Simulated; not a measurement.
## ¹⁷O quadrupole couplings across 7 crystals

Level of theory: DFT, PBE, plane waves and PAW, scalar-relativistic, 420 eV cutoff. Q = -25.58 mb (Pyykkö 2018), I = 5/2. The cells come from the COD and the Materials Project (computed, not necessarily observed phases), with the atoms as given or relaxed (PBE, cell held). Calculated pressures reach 3 GPa in size and forces 0.5 eV/Å in them. Spin–orbit coupling is left out, which moves gradients at and beside heavy atoms (Ba, Ir, W) by some per cent and at some sites by far more. At most two sites a crystal are listed; metals, magnetic cells and gradients under 0.03 × 10²¹ V/m² (0.12 where the gap is under 1 eV) that symmetry doesn't force to zero are left out, and those under about 0.1 are uncertain even in sign.

| crystal | space group | first shell of O | C_Q (MHz) | η |
| --- | --- | --- | --- | --- |
| Na3WClO4 | P4/nmm | 1 W at 1.79 Å; also 3 Na at 2.35–2.51 Å | -0.883 | 0.81 |
| NaV2AgO4F4 | P2/c | 1 V at 1.63 Å; also 2 Ag at 2.37–2.45 Å | -1.26 | 0.96 |
| K2CdSe2O6 | R-3m | 1 Se at 1.72 Å; also 1 Cd at 2.33 Å, 3 K at 2.79–3.03 Å | -7.91 | 0.18 |
| KC3O3 | Fddd | 1 C at 1.25 Å; also 3 K at 2.78–3.02 Å | 10.0 | 0.01 |
| KC3O3 | Fddd | 1 C at 1.25 Å; also 2 K at 2.70 Å | 10.1 | 0.01 |
| NaV2AgO4F4 | P2/c | 2 V at 1.77–1.94 Å, angle 115°; also 1 Ag at 2.32 Å | 1.25 | 0.17 |
| MgTeW3O12 | P1 | 1 W at 1.81 Å, 1 Mg at 2.05 Å, angle 116°; also 1 Te at 2.62 Å | -2.05 | 0.43 |
| Ba6LiNb2IrCl2O12 | Cm | 1 Ir at 2.10 Å, 1 Nb at 2.31 Å, angle 81°; also 4 Ba at 2.74–2.94 Å | -5.03 | 0.44 |
| MgTeW3O12 | P1 | 1 W at 1.94 Å, 1 Te at 1.94 Å, angle 144° | -6.41 | 0.30 |
| Ba6LiNb2IrCl2O12 | Cm | 1 Ir at 2.09 Å, 1 Nb at 2.29 Å, 1 Ba at 2.47 Å; also 3 Ba at 2.96–3.05 Å | -4.30 | 0.43 |
| CuHO | P1 | 1 H at 0.98 Å, 2 Cu at 1.88–1.89 Å | -5.65 | 0.47 |
| CuHO | P1 | 1 H at 0.98 Å, 2 Cu at 1.89 Å; also 1 H at 2.06 Å | -5.98 | 0.45 |

By the number of first neighbours, |C_Q| spans 0.88 to 10 MHz with 1, 1.2 to 6.4 MHz with 2, 4.3 to 6.0 MHz with 3.

Where η is near 1 the sign of C_Q means little.

Run times: 7 timed runs behind this (inputs of 11 to 28 atoms) took 35 s to 5.7 min of wall time each (median 2.8 min), on 1 to 2 threads of Arm Neoverse V1 or Arm Neoverse V2. Launch command of the longest: `dft run input.yaml --threads 2 --pin off --max-ram 5120MiB --backend cpu --events-out ev --progress --plain --runs-dir out`. The hosts were shared, and the program was a development build.
